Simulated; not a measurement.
# Settings compared: CoPdO$_{2}$

input.yaml:

```yaml
crystal:
  lattice:
    - [1.413052, 2.447476, 0.0]
    - [-1.413052, 2.447476, 0.0]
    - [0.0, -1.63165, 5.920415]
  atoms:
    - { symbol: Pd, position: [0.0, 0.0, 0.0] }
    - { symbol: Co, position: [0.5, 0.5, 0.5] }
    - { symbol: O, position: [0.11215, 0.11215, 0.33645] }
    - { symbol: O, position: [0.88785, 0.88785, 0.66355] }
  symmetry: { tolerance: 0.0003 }
kpoints:
  mp_grid: { grid: [7, 7, 7], shift: [0, 0, 0] }
magnetization:
  spin_polarized: false
scf:
  occupations: { method: fermi_dirac }
hamiltonian:
  pseudopotentials: { kind: paw }
  xc: pbe
basis:
  ecutwfc: 420
output:
  forces: true
  stress: true
  eigenvalues: true
```

Launch command:

```bash
dft run input.yaml --threads 1 --pin off --max-ram 2560MiB --backend cpu --events-out ev --progress --plain --runs-dir out
```

Origin of the cell: a database entry, scaled a little.

The smearing width isn't typed, so it takes its default of 0.1 eV.

Output of this run (shortened):

```
SCF iter   1: F=—  HF=-13232.284747 eV  Δρ=1.31e-2  dr2=1.16e-1
SCF iter   2: F=—  HF=-13232.279732 eV  Δρ=5.75e-3  dr2=3.71e-2
SCF iter   3: F=—  HF=-13232.276661 eV  Δρ=1.60e-3  dr2=5.98e-3
SCF iter   4: F=—  HF=-13232.275984 eV  Δρ=9.20e-4  dr2=4.82e-4
SCF iter   5: F=—  HF=-13232.275861 eV  Δρ=3.18e-4  dr2=4.28e-5
SCF iter   6: F=—  HF=-13232.275748 eV  Δρ=1.07e-4  dr2=8.65e-6
SCF iter   7: F=—  HF=-13232.275748 eV  Δρ=4.37e-5  dr2=6.53e-7
SCF iter   8: F=-13232.275748 eV  HF=-13232.275748 eV  Δρ=1.17e-5  dr2=6.03e-8
SCF 1 converged in 8 iterations: F = -13232.275748 eV  dr2 = 6.03e-8
SCF converged after 8 iterations
Free energy (F): -13232.275748 eV
Harris-Foulkes:  -13232.275748 eV  (|F-HF|=1.91e-9)
Internal energy: -13232.225478 eV  (E = F + TS)
E sigma→0 (E₀):  -13232.250613 eV
Entropy (-TS):   -0.050270 eV (-12.567 meV/atom)
Fermi energy:    15.099787 eV
--- Per-component energies (eV) ---
  E_band       = -486.133625
  E_kinetic    = 1314.522780
  E_local      = -5998.180289  (includes V_loc(G=0)·N_el)
  E_nonlocal   = 768.854266
  E_hartree    = 2457.561507
  E_xc         = -473.515591
  E_vxc        = -603.005121  (∫ρ·V_xc dr)
  E_paw        = -5578.785885  (= ΣΔE_a)
  E_vpaw       = -883.463880  (= ΣTr[D̂ρ^β])
  E_aug_tail   = 0.004979  (compensation charges beyond the density's cutoff)
  E_ewald      = -5722.687243
  E_smearing   = -0.050270  (= −TS)
  Σ components = -13232.275748   (vs F -13232.275748, Δ=0.00e0)
--- Forces (eV/Å), atoms counted from 1 ---
  atom   1  Pd     0.000000     0.000000     0.000000
  atom   2  Co     0.000000    -0.000000     0.000000
  atom   3  O     -0.000000     0.000000     0.177319
  atom   4  O     -0.000000    -0.000000    -0.177319
  max |Σ_I F_I| component: 3.70e-17 eV/Å
--- Stress (GPa, compression-positive) ---
        6.396438      -0.000000       0.000000
        0.000000       6.396438       0.000000
        0.000000       0.000000       7.648127
  P = ⅓ Tr σ = 6.8137 GPa (68.137 kbar)
```

The same input was run again with these changes:

1. `scf.lower_state_search` default → full
2. `hamiltonian.pseudopotentials` { kind: paw } → { kind: paw, source: jth }; `scf.occupations.method` fermi_dirac → gaussian; `scf.occupations.width` default → 0.001; `kpoints.mp_grid.grid` [7, 7, 7] → [6, 6, 6]
3. `basis.ecutrho_ratio` default → 12; `scf.mixing.algorithm` default → msr1; `scf.mixing.beta` default → 0.5
4. `scf.mixing` default → { algorithm: anderson, beta: 0.005, ndim: 1 }; `scf.max_iter` default → 100

```csv
run,end,SCF iterations,P (GPa),max force component (eV/Å),gap on mesh (eV),moment (μB),ΔE(σ→0) (meV/atom)
base,converged,8,6.81,0.177,–,–,0
1,converged,14,6.81,0.177,–,–,0.00
2,converged,9,5.40,0.107,–,–,–
3,converged,8,6.81,0.177,–,–,0.00
4,converged,35,6.81,0.177,–,–,0.00
```

Energies are compared only where functional, datasets, charge and starting cell are the same.

Not properties of the system: run 2 (too coarse or loose: `kpoints.mp_grid.grid` = [6, 6, 6]).

Caveats of the base run: no spin polarisation, so a magnetic state may lie lower; the k mesh is coarse if the cell is a metal.

Run 2: the cutoff lies below the datasets' advice.

The base run took 2.4 s on 1 thread of Arm Neoverse V2, with other jobs on the host, peak memory 0.34 GiB, from the program's own first density.
